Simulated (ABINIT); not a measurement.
Runs of ABINIT 10.8.3 (patched build) on HgS. Symmetry: Fm-3m, No. 225, cubic system. Conventional cell: a = 5.582 Å, b = 5.582 Å, c = 5.582 Å, α = 90.00°, β = 90.00°, γ = 90.00°. Around Hg (site symmetry m-3m) lie 6 S at 2.79 Å. Around S (site symmetry m-3m) lie 6 Hg at 2.79 Å. Measurements of this composition are mostly on another form, of space group No. 152.

| task | level | potentials or basis | spin | cutoff (eV) | fine-grid cutoff | dispersion computed by | gap on the mesh (eV) | pressure (GPa) | V0 of scaled cells (Å³/atom) | B0 (GPa) |
| --- | --- | --- | --- | --- | --- | --- | --- | --- | --- | --- |
| band structure | WC | JTH PAW PBE v2.0 | off | 544 | 1088.46 eV | - | none | -4.5 | - | - |
| band structure | PBE | PseudoDojo NC SR PBE v0.4.1 standard | off | 898 | - | - | none | (a) | - | - |
| band structure | LDA | PseudoDojo NC SR LDA v0.4 stringent | off | 816 | - | - | none | (c) | - | - |
| band structure | PW91 | JTH PAW PBE v2.0 | off | 544 | 1088.46 eV | - | none | -0.6 | - | - |
| band structure | WC | JTH PAW PBE v2.0 | SOC, no magnetisation | 544 | 1088.46 eV | - | none | -5.1 | - | - |
| equation of state | BLYP+D3 | JTH PAW PBE v2.0 | off | 544 | 1088.46 eV | - | - | - | 21.81 | 74 |
| equation of state | PBE | JTH PAW PBE v2.0 | off | 544 | 1088.46 eV | - | - | - | (b) | 67 |
| band structure | AM05 | JTH PAW PBE v2.0 | off | 544 | 1088.46 eV | - | none | -4.3 | - | - |

Alike in all rows: cell as given; k mesh 8 × 8 × 8; smearing fermi-dirac 0.05 eV.

**Question.** Fill in the values left out.

**Answer.** (a) -0.7; (b) 21.60; (c) -7.4.

Caveats: the PAW data sets were made with another functional, which shifts forces and pressure a little (some runs); spin-orbit coupling is left out, which moves the levels of the heavy elements (some runs); pressures at fixed basis lie under the slope of the energies (some runs).

A k mesh can miss the band edges, and rows without SOC leave out spin-orbit coupling on Hg.

A gap of «none» marks a metal or a gap under the smearing width.

The runs don't all hold the same shells in valence.

Timing: 8 timed runs behind this (inputs of 2 atoms) needed 80 s to 12 min of wall time each (median 2.4 min), on one thread of Arm Neoverse N1 or Arm Neoverse V1. For example: WC band structure, 80 s; PW91 band structure, 1.9 min; AM05 band structure, 2.4 min; PBE equation of state, 2.4 min; PBE band structure, 5.2 min; WC band structure with spin-orbit coupling, 12 min. Launch command: `abinit run.abi > log 2>&1`. Each time covers all that its run computed. The hosts were shared with other jobs, which can slow a run.
